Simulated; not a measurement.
# TaC (distorted cell): a check of forces and pressure against finite differences

Computed with the program's Python interface.

Run as a notebook:

```python
from dataclasses import dataclass

import dft as az
import numpy as np


@dataclass
class RunConfig:
    smearing: str = "cold"
    width_ev: float = 0.1
    functional: str = "PBE"
    ecut: int = 540
    kmesh: tuple[int, ...] = (8, 7, 7)
    scf_tol: float = 1e-09
```

```python
opts = RunConfig()
```

```python
VECTORS = np.array([
    [0.02716, 2.13779, 2.18829],
    [2.31711, -0.01715, 2.23259],
    [2.35913, 2.22411, -0.05916],
])
SITES = [
    ("Ta", [0.01205, 0.06576, 0.99088]),
    ("C", [0.51444, 0.47654, 0.54886]),
]
```

```python
def crystal_on(cell):
    crystal = az.Crystal(lattice=az.Lattice.of(cell))
    for symbol, position in SITES:
        crystal = crystal.atom(symbol, position)
    return crystal
```

```python
def solve(crystal):
    return (
        crystal.calculation()
        .occupations(opts.smearing, width=opts.width_ev)
        .functional(opts.functional)
        .basis(opts.ecut, xc_grid=2)
        .kpoints(*opts.kmesh)
        .scf(tolerance=opts.scf_tol)
        .forces()
        .stress()
        .run(threads=1)
    ).report
```

```python
centre = solve(crystal_on(VECTORS))
start = crystal_on(VECTORS)
print(f"force on atom 1 along y: analytic {centre['forces_ev_ang'][1][1]:.4f} eV/A")
for h in (0.005, 0.02):
    shift = np.eye(3)[1] * h @ np.linalg.inv(VECTORS)
    plus, minus = (solve(start.move(1, to=np.array(SITES[1][1]) + sign * shift))["lagrangian_ev"] for sign in (1, -1))
    print(f"  step {h} A: numerical {-(plus - minus) / (2 * h):.4f} eV/A")
volume = abs(np.linalg.det(VECTORS))
larger, smaller = (solve(crystal_on(VECTORS * (1 + sign * 0.005) ** (1 / 3)))["lagrangian_ev"] for sign in (1, -1))
numerical = -(larger - smaller) / (0.01 * volume) * 160.21766
print(f"pressure: analytic {np.trace(centre['stress_gpa']) / 3:.3f}, numerical {numerical:.3f} GPa")
```

    DeckWarning: output.stress: scf.convergence.dr2_threshold = 1e-9 eV is looser than the 2e-10 eV advised for a printed stress (1e-10 eV for each atom of the cell: 2). What an SCF threshold leaves in a stress goes as its square root, and in the free energy as the threshold itself, and one threshold admits the most on a small cell: of the crystals measured, under no hybrid functional and no lock of [...]
    force on atom 1 along y: analytic -1.8783 eV/A
      step 0.005 A: numerical -1.8787 eV/A
      step 0.02 A: numerical -1.8843 eV/A
    pressure: analytic 6.213, numerical 6.221 GPa

Reading the output:
- For a metal this k-point mesh is coarse: on a finer one energies can move by several to tens of meV an atom and pressures by half a GPa or more, differences at one mesh by less.
- Of the deposited cell: the entry's cell lengths or inner coordinates differ somewhat from later room-temperature determinations.
- Pressure is positive in compression.
- Spin-orbit coupling, which matters for elements this heavy, is left out.
- The cell is a database structure, distorted on purpose.
- Warnings are shown shortened and without file and line.
- The central difference errs as the square of the step, so the shorter step is the fairer test; what remains comes from the finite grid and the SCF threshold.
- Run time: 50 s on 1 thread of Arm Neoverse V1, on a shared host, peak memory 0.39 GiB.
